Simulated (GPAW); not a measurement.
A run of GPAW 26.7.0 is set up as follows.

The input run.py:

```python
from ase.dft.bandgap import bandgap
from ase.io import read, write
from ase.units import GPa
from gpaw import GPAW, PW

atoms = read('Mo2N.xyz')

calc = GPAW(mode=PW(600),
            xc='PBE',
            kpts={'size': (6, 6, 6), 'gamma': True},
            occupations={'name': 'fermi-dirac', 'width': 0.05},
            nbands=58,
            maxiter=120,
            txt='gpaw.txt')
atoms.calc = calc
energy = atoms.get_potential_energy()
forces = atoms.get_forces()
stress = atoms.get_stress()
calc.write('gs.gpw')
write('result.traj', atoms)
print(f'Energy: {energy:.6f} eV')
print('Forces (eV/A):')
print(forces.round(4))
print('Stress (GPa):', (stress / GPa).round(3))
print('Fermi level:', round(calc.get_fermi_level(), 4), 'eV')
print(f'Gap: {bandgap(calc)[0]:.4f} eV, direct: {bandgap(calc, direct=True)[0]:.4f} eV')
```

Mo2N.xyz

```xyz
6
Lattice="-2.1000000000 2.1000000000 4.0000000000 2.1000000000 -2.1000000000 4.0000000000 2.1000000000 2.1000000000 -4.0000000000" Properties=species:S:1:pos:R:3 pbc="T T T"
Mo     0.0000000000      0.0000000000      5.9360000000
Mo     2.1000000000      0.0000000000      3.9360000000
Mo     2.1000000000      0.0000000000      0.0640000000
Mo     0.0000000000      0.0000000000      2.0640000000
N      0.0000000000      2.1000000000      2.0000000000
N      0.0000000000      0.0000000000      0.0000000000
```

Potentials or basis: GPAW PAW data sets (gpaw-data 1.2.1), pw.

Run with:

```console
$ OMP_NUM_THREADS=1 python run.py
```

(1) Predict the largest force.

(2) Estimate the band gap on the k mesh.

(3) Estimate the pressure.

Answers

(1) 0.322 eV/Å.

(2) none (metal or under the smearing width).

(3) 5.8 GPa.

Caveat: the cutoff is short for stress and forces, so pressures can be off by a GPa or more.

Run time: a run of the PBE single point behind this (6 atoms in its input) took 2.3 min of wall time on one thread of Arm Neoverse V1. The host was shared with other jobs, which can slow a run.
